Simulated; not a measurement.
**Pd under changes of volume**

One of the cells (15.547 Å³/atom); the others are scaled copies at fixed shape and fractional positions:

```
CELL_PARAMETERS angstrom
-1.57228 1.57228 1.57228
1.57228 -1.57228 1.57228
1.57228 1.57228 -1.57228
ATOMIC_POSITIONS crystal
Pd 0.00000 0.00000 0.00000
```

This isn't the form of Pd at room conditions, which is fcc.

- Program: an electronic-structure code
- Functional: r2SCAN
- Potentials or basis: all-electron LAPW, scalar-relativistic
- Cutoff: 273 eV (chosen from the basis error)
- Basis error allowed: 0.001 eV/atom
- k mesh: 12 × 12 × 12
- Occupations: fermi-dirac, width 0.05 eV
- Spin: no spin polarisation

```tsv
volume (Å³/atom)	energy over the lowest point (meV/atom)	pressure (GPa)
14.614	6.26	5.5
14.925	0.00	1.3
15.236	1.34	-2.4
15.547	9.29	-5.6
15.858	?	?
16.169	41.83	-10.8
16.480	64.99	-12.9
```

**Question.** What does the run at 15.858 Å³/atom give?

**Answer.** Energy over the lowest point 23.04 meV/atom; pressure -8.3 GPa.

Worked out: A Birch-Murnaghan fit of order 3 (a polynomial in V^(-2/3)) to the other rows has its minimum at 15.02 Å³/atom with B0 = V·E''(V) = 181 GPa and B' = 5.6. It gives 23.04 meV/atom at 15.858 Å³/atom, against the run's 23.04, and -dE/dV = -8.4 GPa, against -8.3.

Energies are extrapolated to zero smearing.

Timing: 7 timed runs behind this (r2SCAN single point) needed 7.4 to 9.1 s of wall time each (median 8.1 s), on one thread of AMD EPYC 7R43 (Zen 3). Launch command: `dft run input.yaml --threads 1 --pin off --max-ram 3072MiB --backend cpu --events-out ev --progress --plain --runs-dir out`. The hosts were shared, so the times are rough. The program was a development build.
